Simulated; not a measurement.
Ra:

```
CELL_PARAMETERS angstrom
-2.57400 2.57400 2.57400
2.57400 -2.57400 2.57400
2.57400 2.57400 -2.57400
ATOMIC_POSITIONS crystal
Ra 0.00000 0.00000 0.00000
```

A run of the program on this cell left the log below. Logs are shortened: lines on timing, memory, paths and dates and some standing lists are left out, and cuts for length are marked.

```text
Warning: basis.ecutwfc = 699.3326265218916 eV is below the records' recommended 1224.512381 eV, and the density's cutoff is lower with it unless basis.ecutrho_ratio is high enough to keep the records' density cutoff: compare with a run at a higher cutoff
Warning: The stringent table, which hamiltonian.pseudopotentials names, holds the potential of the library's standard table for Ra (one content_sha256, or a second file that the publisher made of the same generator input, which states another). The run takes no other species from the library, so that hamiltonian.pseudopotentials.accuracy: standard would change no potential of it. The deck needs no change, but a comparison with a run at hamiltonian.pseudopotentials.accuracy: standard does not test the potential of Ra. With hamiltonian.pseudopotentials.accuracy and source left out a run reads another potential of Ra, from this project's own files. To test it, run on another potential, such as that of hamiltonian.pseudopotentials: {kind: paw}
Warning: RAYON_NUM_THREADS=2 ignored (pool sized by the plan → 2); use --threads N
scf.n_extra_bands = 16 over 10 filled bands (N_el = 20.0): the run solves 26 bands
Engine: dft, x86_64-unknown-linux-gnu
Pseudopotentials: kind: paw
Pseudopotential: Ra, paw, valence charge 20, recommended cutoff 1224.512381 eV (normal), Ra.paw
Functional definition: RPBE
  parameter kappa = 0.804
  parameter beta = 0.06672455060314922
  exchange = rpbe_x(kappa = kappa, mu = beta*pi^2/3)
  correlation = pbe_c(beta = beta)
Crystal: 1 atoms, lattice volume = 68.216 Å³
Basis set: ecut = 699.3326265218916 eV, 2899 PW (Γ), exchange–correlation on 128×128×128 points (8 copies of the dense FFT grid, shifted against one another)
Bands: 26, of which v1, the nominal top of the filled ones, is band 10 counted from 1 (9 counted from 0)
Symmetry: 48 space group operations
Space group: Im-3m (ITA 229), of the structure as read, at distance tolerance 4.1e-5 Å
k-points: 10 of 125
Non-local potential: Ra, projectors of the file, l = 0: 3, l = 1: 2, l = 2: 2
PAW form: compensated (Kresse and Joubert's): semilocal exchange-correlation on the pseudo side sees the compensation charge
PAW one-centre angular grid: Ra, 590 points (default); XC on 119 of its mesh's 1001 points in the sphere
Initial density: superposition of atomic densities (chi_scale 0.1, normalization cell)
Initial wavefunctions: pseudopotential atomic-orbital guess
Functional: x = rpbe, c = pbe(β = 0.06672455060314922)
SCF iter   1: F=—  HF=-15234.433126 eV  |F-HF|=—  |Δ(HF+E_count)|=         —  Δρ=9.90e-3  dr2=2.53e-2  ethr=3.10e-3  ⟨swp⟩=6.3  Hψ=1681  notcnv=0  defer=14
preconditioner: auto → none  [insulator: Δε(μ)=0.036 eV  Ē_g=9.382 eV  σ=0.025 eV  W_gap=0.69  n_scr=12 (ndim 8)  ℏωp=6.4 eV  f_vac=0.000  D(μ)=5.29/eV (n_scr^D=54)  ε∞_Penn≈1.5]
SCF iter   2: F=—  HF=-15234.437317 eV  |F-HF|=—  |Δ(HF+E_count)|=   4.19e-3  Δρ=3.77e-3  dr2=2.99e-3  ethr=1.26e-4  ⟨swp⟩=3.5  Hψ=464  notcnv=0  defer=99
SCF iter   3: F=—  HF=-15234.440610 eV  |F-HF|=—  |Δ(HF+E_count)|=   3.29e-3  Δρ=1.62e-3  dr2=4.21e-4  ethr=1.50e-5  ⟨swp⟩=2.0  Hψ=270  notcnv=0  defer=99
SCF iter   4: F=—  HF=-15234.441140 eV  |F-HF|=—  |Δ(HF+E_count)|=   5.30e-4  Δρ=1.27e-4  dr2=7.27e-6  ethr=2.11e-6  ⟨swp⟩=2.0  Hψ=270  notcnv=0  defer=99
SCF iter   5: F=—  HF=-15234.441329 eV  |F-HF|=—  |Δ(HF+E_count)|=   1.89e-4  Δρ=4.34e-5  dr2=3.02e-7  ethr=3.64e-8  ⟨swp⟩=2.4  Hψ=269  notcnv=0  defer=99
SCF iter   6: F=-15234.441330 eV  HF=-15234.441330 eV  |F-HF|=1.03e-8  |Δ(HF+E_count)|=   6.24e-7  Δρ=1.53e-5  dr2=3.22e-8  ethr=5.00e-10  ⟨swp⟩=13.6  Hψ=1802  notcnv=0
SCF 1 converged in 6 iterations: F = -15234.441330 eV  dr2 = 3.22e-8
  greatest PAW one-centre occupation: 0.991 electrons in one spin orbital (limit 2), on the Ra atom at site 0 (counted from 0), in its partial waves of l = 2
SCF converged after 6 iterations
Free energy (F): -15234.441330 eV
Harris-Foulkes:  -15234.441330 eV  (|F-HF|=1.03e-8)
Internal energy: -15234.439165 eV  (E = F + TS)
E sigma→0 (E₀):  -15234.440247 eV
Entropy (-TS):   -0.002165 eV (-2.165 meV/atom)
Fermi energy:    7.833327 eV
--- Per-component energies (eV) ---
  E_band       = -637.359787
  E_kinetic    = 1298.293013
  E_local      = -3485.279814  (includes V_loc(G=0)·N_el)
  E_nonlocal   = -394.642314
  E_hartree    = 1271.818455
  E_xc         = -860.315761
  E_vxc        = -510.940934  (∫ρ·V_xc dr)
  E_paw        = -11028.428224  (= ΣΔE_a)
  E_vpaw       = -88.433019  (= ΣTr[D̂ρ^β])
  E_aug_tail   = 0.000154  (compensation charges beyond the density's cutoff)
  E_ewald      = -2035.884673
  E_smearing   = -0.002165  (= −TS)
  E_closure    = 0.000000  (closes the sum)
  Σ components = -15234.441330   (vs F -15234.441330, Δ=0.00e0)
--- Forces (eV/Å), atoms counted from 1 ---
  atom   1  Ra    -0.00000000     0.00000000    -0.00000000
  max |Σ_I F_I| component: 2.17e-30 eV/Å
--- Stress (GPa, compression-positive) ---
        1.197757       0.000000       0.000000
        0.000000       1.197757      -0.000000
        0.000000      -0.000000       1.197757
  P = ⅓ Tr σ = 1.1978 GPa (11.978 kbar)
--- Band table (eV; the first three rows and the last of 10) ---
  k-point 0: bands = ["-57.4586", "-57.4586", "-57.4586", "-57.4533", "-57.4533", "-23.2743", "-4.7270", "-4.7270", "-4.7270", "4.5039", "9.9117", "9.9117", "9.9117", "11.4215", "11.4215", "13.4330", "13.4330", "13.4330", "19.3770", "19.3770", "19.3770", "20.1281", "20.1281", "22.4647", "24.3062", "24.8015"]
  k-point 1: bands = ["-57.4578", "-57.4576", "-57.4576", "-57.4532", "-57.4530", "-23.2643", "-4.9469", "-4.7937", "-4.7288", "5.2689", "9.2591", "9.3107", "10.7144", "11.0324", "11.2858", "14.3551", "14.8573", "15.7430", "16.5832", "16.8084", "19.4247", "20.8288", "21.1095", "21.3950", "23.9624", "24.4070"]
  k-point 2: bands = ["-57.4579", "-57.4576", "-57.4565", "-57.4534", "-57.4533", "-23.2481", "-5.2668", "-4.8981", "-4.7319", "6.4767", "8.6782", "8.8665", "11.4196", "11.7529", "12.9443", "13.2330", "14.3967", "16.3878", "17.0106", "17.8791", "17.9560", "19.8905", "20.6631", "21.8397", "22.0082", "22.3017"]
  k-point 9: bands = ["-57.4570", "-57.4567", "-57.4567", "-57.4530", "-57.4520", "-23.2275", "-5.1354", "-5.0939", "-5.0939", "7.4153", "7.4286", "10.8899", "10.9920", "10.9920", "12.7092", "14.8103", "14.8103", "15.3923", "17.3833", "18.3707", "20.0984", "20.9110", "20.9110", "21.6815", "21.6815", "23.0025"]
```

Problem. What input gives this log?

Solution. Density of states with RPBE, no spin polarisation. The files as run (others can give the same):

input.yaml
```yaml
crystal:
  lattice:
    - [-2.574, 2.574, 2.574]
    - [2.574, -2.574, 2.574]
    - [2.574, 2.574, -2.574]
  atoms:
    - { symbol: Ra, position: [0.0, 0.0, 0.0] }
hamiltonian:
  xc: rpbe
  pseudopotentials: { kind: paw, accuracy: stringent }
kpoints:
  mp_grid: { grid: [5, 5, 5] }
scf:
  occupations: { method: gaussian, width: 0.025 }
  n_extra_bands: 16
output:
  forces: true
  stress: true
  eigenvalues: true
  dos: { projected: false, de: 0.05 }
basis:
  ecutwfc: "51.4 Ry"
```

Potentials or basis: SSSP precision PAW.
Command:
```console
$ dft run input.yaml --threads 2 --pin off --max-ram 5632MiB --backend cpu --events-out ev --progress --plain --runs-dir out
```

Caveat: the potentials were made for another functional, which shifts forces and pressure; the pressure holds a Pulay correction of +1.9 GPa for the finite cutoff; spin-orbit coupling is left out, which moves the levels of the heavy elements; the cutoff lies under the one recommended for these potentials.

Run time: the run behind this took 1.4 s of wall time on 2 threads of AMD EPYC 7R43 (Zen 3), with a peak memory of 0.59 GiB. The host was shared, and the program was a development build.
